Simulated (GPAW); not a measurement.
CrSBr:

```
Br Cr S
1.0
     3.54046    0.00000    0.00000
     0.00000    4.75547    0.00000
     0.00000    0.00000    8.39404
Br Cr S
2 2 2
Direct
  0.50000 0.50000 0.33404
  0.00000 0.00000 0.66596
  0.00000 0.50000 0.12126
  0.50000 0.00000 0.87874
  0.00000 0.00000 0.07050
  0.50000 0.50000 0.92950
```

The cell is a database's computed one.

Base run:

| Item | Value |
| --- | --- |
| Program | GPAW 26.7.0 |
| Functional | PBE |
| Potentials or basis | GPAW PAW data sets (gpaw-data 1.2.1) |
| Cutoff | 600 eV |
| Basis | pw |
| k mesh | 6 × 5 × 3 |
| Occupations | fermi-dirac, width 0.05 eV |
| Spin | collinear spin, ferromagnetic start |
| Starting moments | [0.0, 0.0, 3.0, 3.0, 0.0, 0.0] μB |

Its results: band gap on the k mesh 0.38 eV, direct; pressure 0.4 GPa; net moment 6.00 μB per cell; site moments Br +0.00; Cr +2.79; S -0.10 μB; largest force 0.104 eV/Å.

**Question.** The run is repeated on the same cell with these changes: hubbard terms from none to Cr d U = 3 eV. What comes out?

**Answer.** Band gap on the k mesh 0.90 eV, indirect (least direct gap 1.00 eV); pressure 3.3 GPa; net moment 6.00 μB per cell; site moments Br -0.05; Cr +3.02; S -0.16 μB; largest force 0.354 eV/Å.

The U term pushes filled and empty states of the shell apart.

Caveats: an odd mesh through Γ misses points on the zone boundary, where band edges often lie; only a ferromagnetic start was run, and an antiferromagnetic order may lie lower in energy.

Wall time of the runs with 6 atoms in the input: PBE single point, 3.6 min; PBE+U single point, 3.8 min. They ran on one thread of Arm Neoverse V1. This isn't a like-for-like benchmark. The hosts were shared, so the times are rough.
